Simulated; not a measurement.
# SnSb: the cost of one run

Computed with an electronic-structure code (DFT LDA, scalar-relativistic, plane waves, PAW, unless a step's input says otherwise).

### Step 1. The structure to begin with

It takes space group R-3m (No. 166, trigonal). Conventional cell: a = 4.307 Å, b = 4.307 Å, c = 10.721 Å, α = 90.00°, β = 90.00°, γ = 120.00°. Sn (site symmetry -3m) is surrounded by 6 Sb at 3.06 Å. Around Sb (site symmetry -3m) lie 6 Sn at 3.06 Å.

As a file:

```
Sn Sb
1.0
     2.15341    1.24327    3.57375
    -2.15341    1.24327    3.57375
     0.00000   -2.48655    3.57375
Sn Sb
1 1
Direct
  0.00000 0.00000 0.00000
  0.50000 0.50000 0.50000
```

The structure comes from the Crystallography Open Database.

### Step 2. Quick check of gap, pressure and forces

The input, input.yaml:

```yaml
crystal:
  lattice:
    - [2.153413929, 1.2432741116, 3.5737475825]
    - [-2.153413929, 1.2432741116, 3.5737475825]
    - [0.0, -2.4865482231, 3.5737475825]
  atoms:
    - { symbol: Sn, position: [0.0, 0.0, 0.0] }
    - { symbol: Sb, position: [0.5, 0.5, 0.5] }
basis:
  ecutwfc: 420
kpoints:
  mp_grid: { grid: [6, 6, 6] }
hamiltonian:
  xc: lda
scf:
  occupations: { method: gaussian, width: 0.1 }
output:
  forces: true
  stress: true
  eigenvalues: true
```

Q: Estimate wall time and peak memory on 1 thread of an x86-64 CPU, shared host.

About 2 s, with a peak of 0.39 GiB.
